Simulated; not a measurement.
# H: pressure against volume

An exercise on one series of results from a longer session: the logs are not shown, and one member is left open.

Method: DFT r²SCAN, scalar-relativistic.

## Starting point

Symmetry: I4/mmm, No. 139, tetragonal system. The conventional cell has a = 3.383 Å, b = 3.383 Å, c = 4.117 Å, α = 90.00°, β = 90.00°, γ = 90.00°. H (site symmetry 4mm) has 1 H at 0.74 Å as nearest neighbours.

Coordinates:

```cif
data_structure
_symmetry_space_group_name_H-M 'P 1'
_symmetry_Int_Tables_number 1
_cell_length_a 3.1559
_cell_length_b 3.1559
_cell_length_c 3.1559
_cell_angle_alpha 115.178
_cell_angle_beta 115.178
_cell_angle_gamma 98.576
_cell_volume 23.56
loop_
_atom_site_label
_atom_site_type_symbol
_atom_site_fract_x
_atom_site_fract_y
_atom_site_fract_z
_atom_site_occupancy
H1 H 0.90986 0.90986 0.00000 1
H2 H 0.09014 0.09014 0.00000 1
```

The cell is one relaxed in the Materials Project, used as it stands.

Atoms are numbered in the order of the input: H1, H2.

The first run:

The input, input.yaml:

```yaml
crystal:
  lattice:
    - [-1.6686730936, 1.6686730936, 2.0306533635]
    - [1.6686730936, -1.6686730936, 2.0306533635]
    - [1.6686730936, 1.6686730936, -2.0306533635]
  atoms:
    - { symbol: H, position: [0.90986229, 0.90986229, 0.0] }
    - { symbol: H, position: [0.09013771, 0.09013771, 0.0] }
kpoints:
  mp_grid: { grid: [12, 12, 12] }
scf:
  occupations: { method: fermi_dirac, width: 0.01 }
hamiltonian:
  xc: r2scan
  pseudopotentials: { kind: all_electron, lapw: { basis_error: 0.0005 } }
output:
  forces: true
  stress: true
  eigenvalues: true
```

Steps of the session up to this table: Volume × 0.96, LAPW; Volume × 0.96, PAW; Volume × 0.96, crystal datasets; Volume × 0.98, LAPW; Volume × 0.98, PAW; Volume × 1.02, LAPW; Volume × 1.02, PAW; Volume × 1.04, LAPW; Volume × 1.04, PAW; Volume × 1.04, crystal datasets.

One of the session's tables, all rows but one given; the rest of the session is left out.

```
          method  volume (Å³/atom)  largest force (eV/Å)
            LAPW            11.309                 0.357
            LAPW            11.544                     ?
            LAPW            11.780                 0.014
            LAPW            12.015                 0.187
            LAPW            12.251                 0.353
             PAW            11.309                 0.365
             PAW            11.544                 0.174
             PAW            11.780                 0.008
             PAW            12.015                 0.183
             PAW            12.251                 0.350
crystal datasets            11.309                 0.356
crystal datasets            11.780                 0.014
crystal datasets            12.251                 0.354
```

**Question.** Estimate the row for LAPW, 11.544.

**Answer.** largest force (eV/Å): 0.167. In the column «largest force (eV/Å)» it lies between crystal datasets, 11.780 (0.014) and PAW, 11.544 (0.174).

To keep in mind: Warnings in the runs' records: crystal datasets made, printed levels off, band levels unverified.

Time and hardware: 13 timed runs behind this (inputs of 2 atoms) needed 2.5 to 36 s of wall time each (median 12 s), on one thread (processor not recorded). The program was a development build.
